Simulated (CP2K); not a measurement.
# YbS (Fm-3m) in CP2K: notebook, part 2 of 2

CP2K 2026.2. The steps go on from the part before.

### 3 Single point, LDA, collinear spin, zero start, 22.41 Å³/atom (volume scaled by 0.98)

The input, ybs_eos.inp:

```
&GLOBAL
  PROJECT ybs_eos
  RUN_TYPE ENERGY_FORCE
  PRINT_LEVEL LOW
&END GLOBAL
&FORCE_EVAL
  METHOD QS
  STRESS_TENSOR ANALYTICAL
  &DFT
    BASIS_SET_FILE_NAME BASIS_MOLOPT_UCL
    BASIS_SET_FILE_NAME BASIS_MOLOPT_UZH
    POTENTIAL_FILE_NAME GTH_POTENTIALS
    UKS T
    MULTIPLICITY 3
    WFN_RESTART_FILE_NAME previous-RESTART.kp
    &MGRID
      CUTOFF 450
      REL_CUTOFF 60
      NGRIDS 5
    &END MGRID
    &QS
      METHOD GPW
      EPS_DEFAULT 1.0E-9
    &END QS
    &KPOINTS
      SCHEME MONKHORST-PACK 8 8 8
      GAMMA_CENTERED T
      SYMMETRY T
      SYMMETRY_BACKEND SPGLIB
    &END KPOINTS
    &SCF
      SCF_GUESS RESTART
      EPS_SCF 1.0E-6
      MAX_SCF 150
      ADDED_MOS 15 17
      CHOLESKY OFF
      EPS_EIGVAL 1.0E-7
      &DIAGONALIZATION ON
        ALGORITHM STANDARD
      &END DIAGONALIZATION
      &MIXING ON
        METHOD PULAY_MIXING
        ALPHA 0.4
        BETA 1.5
        NBUFFER 6
      &END MIXING
      &SMEAR ON
        METHOD FERMI_DIRAC
        ELECTRONIC_TEMPERATURE [K] 580.226
      &END SMEAR
    &END SCF
    &XC
      &XC_FUNCTIONAL
        &LDA_X
        &END LDA_X
        &LDA_C_PW
        &END LDA_C_PW
      &END XC_FUNCTIONAL
    &END XC
    &PRINT
      &KPOINTS ON
      &END KPOINTS
      &MULLIKEN ON
      &END MULLIKEN
      &MO ON
        ENERGIES T
        OCCUPATION_NUMBERS T
        &EACH
          QS_SCF 0
        &END EACH
        ADD_LAST NUMERIC
      &END MO
    &END PRINT
  &END DFT
  &SUBSYS
    &CELL
      A 3.9873031421 0.0000000000 0.0000000000
      B 1.9936515710 3.4531058136 0.0000000000
      C 1.9936515710 1.1510352712 3.2556193826
      PERIODIC XYZ
    &END CELL
    &COORD
      Yb  3.9873031421 2.3020705424 1.6278096913
      S   0.0000000000 0.0000000000 0.0000000000
    &END COORD
    &KIND Yb
      BASIS_SET DZVP-MOLOPT-SR-GTH-q24
      POTENTIAL GTH-PADE-q24
    &END KIND
    &KIND S
      BASIS_SET DZVP-MOLOPT-PBE-GTH-q6
      POTENTIAL GTH-PADE-q6
    &END KIND
    &PRINT
      &ATOMIC_COORDINATES ON
      &END ATOMIC_COORDINATES
      &CELL ON
      &END CELL
    &END PRINT
  &END SUBSYS
  &PRINT
    &FORCES ON
    &END FORCES
    &STRESS_TENSOR ON
    &END STRESS_TENSOR
  &END PRINT
&END FORCE_EVAL
```

Potentials or basis: GTH_POTENTIALS Yb GTH-PADE-q24, S GTH-PADE-q6; DZVP-MOLOPT-SR-GTH, DZVP-MOLOPT-PBE-GTH basis.

On the command line:

```bash
$ OMP_NUM_THREADS=4 cp2k.psmp -i ybs_eos.inp -o ybs_eos.out
```

It converged, with:

| Property | Result |
| --- | --- |
| Free energy | -6653.6439 eV |
| Pressure | -8.5 GPa |
| Net moment | 0.00 μB per cell |
| Absolute moment | 0.00 μB per cell |
| Mulliken charges | Yb +0.25; S -0.25 e |

Caveat: Mulliken charges move with the basis; the basis of atomic orbitals isn't converged, which shifts pressures, moduli and gaps; without U or exact exchange the f levels are misplaced, which can shift volumes.

### 4 Single point, LDA, collinear spin, zero start, 23.33 Å³/atom (volume scaled by 1.02)

ybs_eos.inp, as its differences from that of step 3:

```diff
@@ -76,5 +76,5 @@
     &CELL
-      A 3.9873031421 0.0000000000 0.0000000000
-      B 1.9936515710 3.4531058136 0.0000000000
-      C 1.9936515710 1.1510352712 3.2556193826
+      A 4.0408303768 0.0000000000 0.0000000000
+      B 2.0204151884 3.4994617587 0.0000000000
+      C 2.0204151884 1.1664872529 3.2993241868
       PERIODIC XYZ
@@ -82,3 +82,3 @@
     &COORD
-      Yb  3.9873031421 2.3020705424 1.6278096913
+      Yb  4.0408303768 2.3329745058 1.6496620934
       S   0.0000000000 0.0000000000 0.0000000000
```

On the command line:

```bash
$ OMP_NUM_THREADS=4 cp2k.psmp -i ybs_eos.inp -o ybs_eos.out
```

The run converged. Its results:

| Property | Result |
| --- | --- |
| Free energy | -6653.5371 eV |
| Pressure | -10.1 GPa |
| Net moment | 0.00 μB per cell |
| Absolute moment | 0.00 μB per cell |
| Mulliken charges | Yb +0.29; S -0.29 e |

Caveat: Mulliken charges move with the basis; the basis of atomic orbitals isn't converged, which shifts pressures, moduli and gaps; without U or exact exchange the f levels are misplaced, which can shift volumes.

### 5 Single point, LDA, collinear spin, zero start, 21.96 Å³/atom (volume scaled by 0.96)

ybs_eos.inp, as its differences from that of step 4:

```diff
@@ -76,5 +76,5 @@
     &CELL
-      A 4.0408303768 0.0000000000 0.0000000000
-      B 2.0204151884 3.4994617587 0.0000000000
-      C 2.0204151884 1.1664872529 3.2993241868
+      A 3.9599919895 0.0000000000 0.0000000000
+      B 1.9799959947 3.4294536616 0.0000000000
+      C 1.9799959947 1.1431512206 3.2333199199
       PERIODIC XYZ
@@ -82,3 +82,3 @@
     &COORD
-      Yb  4.0408303768 2.3329745058 1.6496620934
+      Yb  3.9599919895 2.2863024411 1.6166599600
       S   0.0000000000 0.0000000000 0.0000000000
```

On the command line:

```bash
$ OMP_NUM_THREADS=4 cp2k.psmp -i ybs_eos.inp -o ybs_eos.out
```

Results (log left out):

```yaml
Free_energy: -6653.6900 eV
Pressure: -7.6 GPa
Net_moment: 0.00 μB per cell
Absolute_moment: 0.00 μB per cell
Mulliken_charges: Yb +0.23; S -0.23 e
```

Caveat: Mulliken charges move with the basis; the basis of atomic orbitals isn't converged, which shifts pressures, moduli and gaps; without U or exact exchange the f levels are misplaced, which can shift volumes.

### 6 Single point, LDA, collinear spin, zero start, 23.78 Å³/atom (volume scaled by 1.04)

ybs_eos.inp, as its differences from that of step 5:

```diff
@@ -76,5 +76,5 @@
     &CELL
-      A 3.9599919895 0.0000000000 0.0000000000
-      B 1.9799959947 3.4294536616 0.0000000000
-      C 1.9799959947 1.1431512206 3.2333199199
+      A 4.0670702704 0.0000000000 0.0000000000
+      B 2.0335351352 3.5221861731 0.0000000000
+      C 2.0335351352 1.1740620577 3.3207489702
       PERIODIC XYZ
@@ -82,3 +82,3 @@
     &COORD
-      Yb  3.9599919895 2.2863024411 1.6166599600
+      Yb  4.0670702704 2.3481241154 1.6603744851
       S   0.0000000000 0.0000000000 0.0000000000
```

Potentials or basis: GTH_POTENTIALS Yb GTH-PADE-q24, S GTH-PADE-q6; DZVP-MOLOPT-SR-GTH, DZVP-MOLOPT-PBE-GTH basis.

On the command line:

```bash
$ OMP_NUM_THREADS=4 cp2k.psmp -i ybs_eos.inp -o ybs_eos.out
```

It converged, with:

- Free energy: -6653.4776 eV
- Pressure: -10.7 GPa
- Net moment: 0.00 μB per cell
- Absolute moment: 0.00 μB per cell
- Mulliken charges: Yb +0.32; S -0.32 e

Caveat: Mulliken charges move with the basis; the basis of atomic orbitals isn't converged, which shifts pressures, moduli and gaps; without U or exact exchange the f levels are misplaced, which can shift volumes.

### 7 Single point, LDA, collinear spin, zero start, 21.50 Å³/atom (volume scaled by 0.94)

ybs_eos.inp, as its differences from that of step 6:

```diff
@@ -76,5 +76,5 @@
     &CELL
-      A 4.0670702704 0.0000000000 0.0000000000
-      B 2.0335351352 3.5221861731 0.0000000000
-      C 2.0335351352 1.1740620577 3.3207489702
+      A 3.9322988318 0.0000000000 0.0000000000
+      B 1.9661494159 3.4054706835 0.0000000000
+      C 1.9661494159 1.1351568945 3.2107085513
       PERIODIC XYZ
@@ -82,3 +82,3 @@
     &COORD
-      Yb  4.0670702704 2.3481241154 1.6603744851
+      Yb  3.9322988318 2.2703137890 1.6053542757
       S   0.0000000000 0.0000000000 0.0000000000
```

On the command line:

```bash
$ OMP_NUM_THREADS=4 cp2k.psmp -i ybs_eos.inp -o ybs_eos.out
```

It converged, with:

```yaml
Free_energy: -6653.7303 eV
Pressure: -6.5 GPa
Net_moment: 0.00 μB per cell
Absolute_moment: 0.00 μB per cell
Mulliken_charges: Yb +0.20; S -0.20 e
```

Caveat: Mulliken charges move with the basis; the basis of atomic orbitals isn't converged, which shifts pressures, moduli and gaps; without U or exact exchange the f levels are misplaced, which can shift volumes.

### 8 Single point, LDA, collinear spin, zero start, 24.24 Å³/atom (volume scaled by 1.06)

ybs_eos.inp, as its differences from that of step 7:

```diff
@@ -76,5 +76,5 @@
     &CELL
-      A 3.9322988318 0.0000000000 0.0000000000
-      B 1.9661494159 3.4054706835 0.0000000000
-      C 1.9661494159 1.1351568945 3.2107085513
+      A 4.0929758750 0.0000000000 0.0000000000
+      B 2.0464879375 3.5446210848 0.0000000000
+      C 2.0464879375 1.1815403616 3.3419008078
       PERIODIC XYZ
@@ -82,3 +82,3 @@
     &COORD
-      Yb  3.9322988318 2.2703137890 1.6053542757
+      Yb  4.0929758750 2.3630807232 1.6709504039
       S   0.0000000000 0.0000000000 0.0000000000
```

On the command line:

```bash
$ OMP_NUM_THREADS=4 cp2k.psmp -i ybs_eos.inp -o ybs_eos.out
```

The run converged. Its results:

| Item | Value |
| --- | --- |
| Free energy | -6653.4146 eV |
| Pressure | -11.3 GPa |
| Net moment | 0.00 μB per cell |
| Absolute moment | 0.00 μB per cell |
| Mulliken charges | Yb +0.34; S -0.34 e |

Caveat: Mulliken charges move with the basis; the basis of atomic orbitals isn't converged, which shifts pressures, moduli and gaps; without U or exact exchange the f levels are misplaced, which can shift volumes.

### 9 Equation of state, LDA, collinear spin, ferromagnetic start

Potentials or basis: GTH_POTENTIALS Yb GTH-PADE-q24, S GTH-PADE-q6; DZVP-MOLOPT-SR-GTH, DZVP-MOLOPT-PBE-GTH basis.

This step only gathers the single runs of the series.

What came out:

```yaml
Equilibrium_volume: "19.55 Å³/atom (rough: see the caveat)"
Bulk_modulus: 85 GPa (rough)
```

Energy against volume, from the lowest point:
```tsv
volume (Å³/atom)	energy (meV/atom)
21.498	0.00
21.955	20.14
22.413	43.17
22.870	68.76
23.327	96.58
23.785	126.34
24.242	157.84
```

Caveat: the minimum lies near or beyond the end of the volumes run; the basis of atomic orbitals isn't converged, which shifts pressures, moduli and gaps; without U or exact exchange the f levels are misplaced, which can shift volumes. The state reached can hang on the start; a lower one may exist.
